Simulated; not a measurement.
**GeSe: the effect of strain**

The system is GeSe.

```
Ge Se
1.0
     0.00000    2.80845    2.80845
     2.80845    0.00000    2.80845
     2.80845    2.80845    0.00000
Ge Se
1 1
Direct
  0.02012 0.98123 0.99823
  0.47988 0.51877 0.50177
```

The cell comes from a database or a generator and needn't be the stable form of this composition.

The cell isn't the ideal one: all atoms moved at random, sigma 0.05 Å a component.

Alike in all runs:

- Program: an electronic-structure code
- Task: relaxation of the atoms
- Functional: PBE
- Potentials or basis: built-in PAW
- Cutoff: 420 eV (not typed: the program's choice for these potentials)
- k mesh: 8 × 8 × 8
- Occupations: fermi-dirac, width 0.05 eV
- Spin: no spin polarisation

Each run relaxes the cell or the atoms first.

```tsv
strain	gap on the mesh (eV)	pressure (GPa)
0	0.33	2.4
-0.04	?	?
-0.02	0.57	5.0
```

Task: What does the run with strain -0.04 give?

Result: gap on the mesh 0.58 eV; pressure 8.6 GPa.

Caveats: the thresholds are loose for stress.

A k mesh can miss the band edges.

Cost: 3 timed runs behind this (PBE relaxation; inputs of 2 atoms) needed 92 to 95 s of wall time each, on 2 threads of Arm Neoverse V1. The hosts were shared with other jobs. The program was a development build.
